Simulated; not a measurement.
# LiMg5: energy along a strain

LiMg5, P-62m, a = 5.493 Å, c = 5.122 Å. The structure is a Materials Project entry; whether it is the stable form wasn't checked. The program: PBE, PAW, 420 eV, Γ-centred 12×12×10 mesh on 6 atoms, Gaussian smearing 0.15 eV; no spin polarisation. Cell vectors (Å): 5.493 0.000 0.000; -2.747 4.757 0.000; 0.000 0.000 5.122. The cell is strained by x per cent times the pattern (0 1 0 0 0 0) in the order xx yy zz yz xz xy (engineering shears), with fractional coordinates held. y is the free energy over the start, V0 = 22.307 Å³/atom.

| x (%) | y (meV/atom) |
| --- | --- |
| -4.00 | ? |
| -2.00 | 2.27 |
| 0.00 | 0.00 |
| 1.00 | 0.28 |
| 3.00 | 3.28 |
| 4.00 | 5.86 |

Q: Fit y = c1 x + c2 x² + c3 x³ to the other rows, get the stiffness along the pattern, and predict the missing energy.

A: Least squares on the rows shown. y = −0.1685 x + 0.4582 x² − 0.01247 x³. The clamped-ion stiffness p·C·p = 2 × 4.582 eV × 160.2 / 22.307 Å³ = 66 GPa, which is C22 in these axes; c1 is there for the stress left in the start, which by itself gives a slope of -0.17 meV/atom per %. At x = -4.00 the fit asked for gives 8.80 meV/atom. The run gave 8.92 meV/atom, so the fit is 0.12 meV/atom too low, a small miss on the scale of the series. The form still works here, 33 % of the fitted range beyond its end.

Cost: 6 runs of about 12 core-minutes in all, on Arm Neoverse N1 (shared hosts).